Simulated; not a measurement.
Relativity in TaN

```
Ta N
1.0
     2.93994    0.00000    0.00000
    -1.46997    2.54606    0.00000
     0.00000    0.00000    2.89018
Ta N
1 1
Direct
  0.00000 0.00000 0.50000
  0.66667 0.33333 0.00000
```

Atoms are numbered in the order listed.

Conventional cell: a = 2.940 Å, b = 2.940 Å, c = 2.890 Å, α = 90.00°, β = 90.00°, γ = 120.00°. Ta (atom 1) has 6 N at 2.23 Å as nearest neighbours. Around N (atom 2) lie 6 Ta at 2.23 Å.

The cell is the one relaxed in the Materials Project (mp-1459), not relaxed further here; entries there can be hypothetical.

One fixed cell is solved with r²SCAN by LAPW (all electrons) under different relativistic treatments. Pressure is positive in compression.

No spin–orbit coupling, which matters for the heavy atoms here.

Settings: a Γ-centred 13×13×11 k mesh, Fermi–Dirac smearing of 0.05 eV, basis error target 1 meV/atom, no spin polarisation.

```
                          setting  P (GPa)
              scalar-relativistic    -1.53
                 non-relativistic        ?
scalar-relativistic, point nuclei    -1.54
```

(1) Give the missing entry: row "non-relativistic", column "P (GPa)".

## Answers

(1) 14.81.

Time and hardware: 3 timed runs behind this (inputs of 2 atoms) took 61 s to 2 min of wall time each, on one thread of Arm Neoverse V1 (where recorded). Some hosts were shared, so the times are rough. The program was a development build.
